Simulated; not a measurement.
Write the native input for the program that does the following.

```yaml
Task: single point
Functional: PBE
Potentials_or_basis: built-in PAW
Cutoff: "420 eV (not typed: the program's choice for these potentials)"
k_mesh: 8 × 8 × 8
Occupations: gaussian, width 0.026 eV
Spin: no spin polarisation
```

The system is GeSe.

```
Se Ge
1.0
     0.00000    2.80845    2.80845
     2.80845    0.00000    2.80845
     2.80845    2.80845    0.00000
Se Ge
1 1
Direct
  0.50000 0.50000 0.50000
  0.00000 0.00000 0.00000
```

Measurements of this composition are mostly on another form, of space group No. 62.

These files were run (other wordings do the same):

input.yaml

```yaml
crystal:
  lattice:
    - [0.0, 2.8084536552, 2.8084536552]
    - [2.8084536552, 0.0, 2.8084536552]
    - [2.8084536552, 2.8084536552, 0.0]
  atoms:
    - { symbol: Se, position: [0.5, 0.5, 0.5] }
    - { symbol: Ge, position: [0.0, 0.0, 0.0] }
hamiltonian:
  xc: pbe
  pseudopotentials: { kind: paw }
kpoints:
  mp_grid: { grid: [8, 8, 8] }
scf:
  occupations: { method: gaussian, width: 0.026 }
output:
  forces: true
  stress: true
  eigenvalues: true
  write_density: true
  write_potential: true
  elf: true
  volumetric_format: npy
```

Potentials or basis: built-in PAW.

The run is started by

```console
$ dft run input.yaml --threads 2 --pin off --max-ram 5632MiB --backend cpu --events-out ev --progress --plain --runs-dir out
```

Results of the run:

The pressure is 1.4 GPa and the band gap on the k mesh is 0.14 eV, direct.

Wall time 1.1 s on 2 threads of Arm Neoverse V2, with other jobs on the host, peak memory 0.32 GiB.
